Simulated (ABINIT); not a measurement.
The system is BeSe.

```xyz
2
Lattice="0.0000 2.5350 2.5350 2.5350 0.0000 2.5350 2.5350 2.5350 0.0000" Properties=species:S:1:pos:R:3 pbc="T T T"
Se    3.8025    3.8025    3.8025
Be    0.0000    0.0000    0.0000
```

Base run:

| Property | Result |
| --- | --- |
| Program | ABINIT 10.8.3 (patched build) |
| Functional | PBE0 |
| Potentials or basis | SG15 NC PBE v1.2 |
| Cutoff | 599 eV |
| k mesh | 6 × 6 × 6 |
| Occupations | fixed |
| Spin | no spin polarisation |

Its results: band gap on the k mesh 4.00 eV, indirect (least direct gap 6.46 eV); pressure 4.0 GPa.

The run is repeated on the same cell with these changes: functional from PBE0 to PBE. What comes out?

Band gap on the k mesh 2.51 eV, indirect (least direct gap 4.68 eV); pressure 5.3 GPa.

PBE0 gives the wider gap, since exact exchange removes part of the self-interaction.

Caveats: the potentials were made for another functional, which shifts forces and pressure (some runs).

A k mesh can miss the band edges.

Wall time of the runs with 2 atoms in the input: PBE single point, 1.4 s; PBE0 single point, 3.2 min. They ran on 8 MPI ranks of Arm Neoverse V1. Launch command: `mpirun --bind-to none -np 8 abinit run.abi > log 2>&1`. Each time covers all that its run computed. The hosts were shared, so the times are rough.
